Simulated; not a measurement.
# ZrIr

```
Zr Ir
1.0
     3.31733    0.00000    0.00000
     0.00000    3.31733    0.00000
     0.00000    0.00000    3.31733
Zr Ir
1 1
Direct
  0.50000 0.50000 0.50000
  0.00000 0.00000 0.00000
```

Atoms are numbered in the order listed.

The cell is the one relaxed in the Materials Project (mp-11484), not relaxed further here; entries there can be hypothetical.

Spin polarisation is left out, and whether a magnetic state lies lower isn't shown here.

Spin–orbit coupling is left out, though it moves levels of the heavy atoms by tenths of an eV or more.

Methods: DFT, PBEsol, all-electron LAPW, scalar-relativistic; DFT, PBEsol, PAW with the program's default frozen-core files, scalar-relativistic.

For LAPW: a Γ-centred 12×12×12 k mesh, Fermi–Dirac smearing of 0.05 eV, basis error target 1 meV/atom, no spin polarisation. PAW takes a cutoff of 420 eV at this cell (files made with PBE, cores remade for this functional). The runs share mesh, smearing and spin set-up. Values come from LAPW unless marked.

```json
{"Pressure at this cell": "-8.57 GPa", "Band gap": "none: with an odd electron count and no spin polarisation the bands can't all be full, a metal in this set-up (spin order or a larger cell could open a gap)", "Density of states at the Fermi level (0.2 eV bin)": "2.15 states/eV per cell", "Löwdin charges (with 0.23 e of the cell spilling out of the atomic basis, so their sizes and signs hang on that basis)": "Zr1 0.16, Ir2 0.07 e", "Bader charges (from the PAW run)": "Zr1 +1.57, Ir2 -1.57 e", "Volume per atom": "123.2 bohr³"}
```

Run times: of two timed runs behind this (inputs of 2 atoms), the shorter took 12 s of wall time and the longer 24 s, on one thread (processor not recorded). The program was a development build.
